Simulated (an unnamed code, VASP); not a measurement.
Given: the input of a run of the unnamed code on YHg.

The input input.yaml:

```yaml
crystal:
  lattice:
    - [3.68, 0.0, 0.0]
    - [0.0, 3.68, 0.0]
    - [0.0, 0.0, 3.68]
  atoms:
    - { symbol: Hg, position: [0.0, 0.0, 0.0] }
    - { symbol: "Y", position: [0.5, 0.5, 0.5] }
kpoints:
  mp_grid: { grid: [7, 7, 7] }
scf:
  occupations: { method: fermi_dirac, width: 0.05 }
hamiltonian:
  xc: lda
  pseudopotentials: { kind: all_electron, lapw: { basis_error: 0.001 } }
output:
  forces: true
  stress: true
relax:
  f_tol: 0.01
  max_steps: 60
  cell: {}
```

Potentials or basis: all-electron LAPW, scalar-relativistic.

Command:

```bash
$ dft run input.yaml --threads 1 --pin off --max-ram 3072MiB --backend cpu --events-out ev --progress --plain --runs-dir out
```

Translate it to VASP 6.6.1. Potentials or basis there: LDA PAW files Hg, Y_sv, 600 eV.

As run (cutoffs and basis follow the program's own potentials, and thresholds, step limits or extra output files can differ):

The input INCAR:

```
PREC = Accurate
ENCUT = 600
EDIFF = 1E-7
ISMEAR = -1
SIGMA = 0.05
LREAL = F
LASPH = T
NELM = 100
ALGO = Normal
ISIF = 3
LWAVE = F
LCHARG = F
GGA = CA
IBRION = 2
NSW = 60
EDIFFG = -0.01
```

KPOINTS

```
Automatic mesh
0
Gamma
  7 7 7
```

The input POSCAR:

```
YHg
1.0
    3.6800000000      0.0000000000      0.0000000000
    0.0000000000      3.6800000000      0.0000000000
    0.0000000000      0.0000000000      3.6800000000
Hg Y
1 1
Direct
    0.0000000000      0.0000000000      0.0000000000
    0.5000000000      0.5000000000      0.5000000000
```

Potentials or basis: VASP PAW LDA potentials, release 64 (Hg, Y_sv).

Launch:

```bash
$ cat potpaw_LDA.64/Hg/POTCAR potpaw_LDA.64/Y_sv/POTCAR > POTCAR
$ mpirun -np 1 vasp_std > vasp.out
```

Both were run:

|  | unnamed code | VASP |
| --- | --- | --- |
| Relaxed volume | 23.81 Å³/atom | 23.90 Å³/atom |
| Relaxed cell | a = 3.625 Å, b = 3.625 Å, c = 3.625 Å, α = 90.00°, β = 90.00°, γ = 90.00° | a = 3.629 Å, b = 3.629 Å, c = 3.629 Å, α = 90.00°, β = 90.00°, γ = 90.00° |
| Space group after relaxing | Pm-3m (No. 221) | Pm-3m (No. 221) |
| Pressure after relaxing | 0.0 GPa | 0.0 GPa |

Where the unnamed code's input types no cutoff or centring, it takes its own default and a Γ-centred mesh.

The two programs' LDA may be different fits to the electron gas.

Pressure is positive in compression.

Time and hardware:

- unnamed code: 21 s of wall time on 1 thread of an Arm Neoverse V2, started by `dft run input.yaml --threads 1 --pin off --max-ram 3072MiB --backend cpu --events-out ev --progress --plain --runs-dir out`.

Each time is that of a single run on a host shared with other jobs, which can slow it. The unnamed code's time covers its whole relaxation, of 5 steps. The unnamed code was a development build.
